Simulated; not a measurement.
# BaO: the effect of functional

Crystal: BaO.

```
Ba O
1.0
     0.00000    2.75000    2.75000
     2.75000    0.00000    2.75000
     2.75000    2.75000    0.00000
Ba O
1 1
Cartesian
  0.0000 0.0000 0.0000
  2.7500 2.7500 2.7500
```

Alike in all runs:

| Item | Value |
| --- | --- |
| Program | unnamed code |
| Task | single point |
| Potentials or basis | all-electron PAW datasets made for the crystal |
| k mesh | 6 × 6 × 6 |
| Occupations | fermi-dirac, width 0.05 eV |
| Spin | no spin polarisation |

Q: One run gave: gap on the mesh 1.97 eV; pressure 3.0 GPa. Which functional did it use?
A. HSE06
B. PBE0
C. PBE

A: C.

```csv
functional,cutoff,gap on the mesh (eV),pressure (GPa)
PBE,320 eV (chosen from the basis error),1.97,3.0
HSE06,360 eV (chosen from the basis error),3.24,1.3
PBE0,360 eV (chosen from the basis error),3.97,1.3
```

Caveats: spin-orbit coupling is left out, which moves the levels of the heavy elements.

A k mesh can miss the band edges.

Wall times with 2 atoms in the input: PBE single point, 3.3 s; HSE06 single point, 1.9 min; PBE0 single point, 2 min. They ran on one thread of AMD EPYC 7R43 (Zen 3). The times give a sense of scale, and aren't a controlled comparison. The hosts were shared with other jobs. The program was a development build.
